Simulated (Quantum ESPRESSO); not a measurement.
## NbAl3 under changes of volume

One of the cells (15.774 Å³/atom); the others are scaled copies at fixed shape and fractional positions:

```
CELL_PARAMETERS angstrom
-1.91698 1.91698 4.29245
1.91698 -1.91698 4.29245
1.91698 1.91698 -4.29245
ATOMIC_POSITIONS crystal
Nb 0.00000 0.00000 0.00000
Al 0.25000 0.75000 0.50000
Al 0.75000 0.25000 0.50000
Al 0.50000 0.50000 0.00000
```

The cell comes from a database or a generator and needn't be the stable form of this composition.

```yaml
Program: Quantum ESPRESSO 7.5
Functional: LDA
Potentials_or_basis: GBRV 1.5 LDA
Cutoff: 612 eV
Density_cutoff: 4898 eV
k_mesh: 10 × 10 × 10
Occupations: fermi-dirac, width 0.05 eV
Spin: no spin polarisation
```

```tsv
volume (Å³/atom)	energy over the lowest point (meV/atom)	pressure (GPa)
14.828	5.77	4.4
15.143	0.00	1.3
15.459	0.20	-1.6
15.774	5.73	-4.2
16.089	?	?
16.405	30.79	-8.6
16.720	49.37	-10.4
```

Problem. What does the run at 16.089 Å³/atom give?

Solution. Energy over the lowest point 16.09 meV/atom; pressure -6.5 GPa.

Worked out: A Birch-Murnaghan fit of order 3 (a polynomial in V^(-2/3)) to the other rows has its minimum at 15.29 Å³/atom with B0 = V·E''(V) = 139 GPa and B' = 4.1 at fixed shape and positions, which overstates the stiffness. It gives 16.07 meV/atom at 16.089 Å³/atom, against the run's 16.09, and -dE/dV = -6.4 GPa, against -6.5.

Energies are extrapolated to zero smearing.

Time and hardware: 7 timed runs behind this (LDA single point; inputs of 4 atoms) needed 49 to 77 s of wall time each (median 56 s), on 2 MPI ranks of Intel Xeon Platinum 8375C (Ice Lake). Launch command: `OMP_NUM_THREADS=1 mpirun -n 2 pw.x -nk 2 -in pw.in > pw.out`. The hosts were shared with other jobs, which can slow a run.
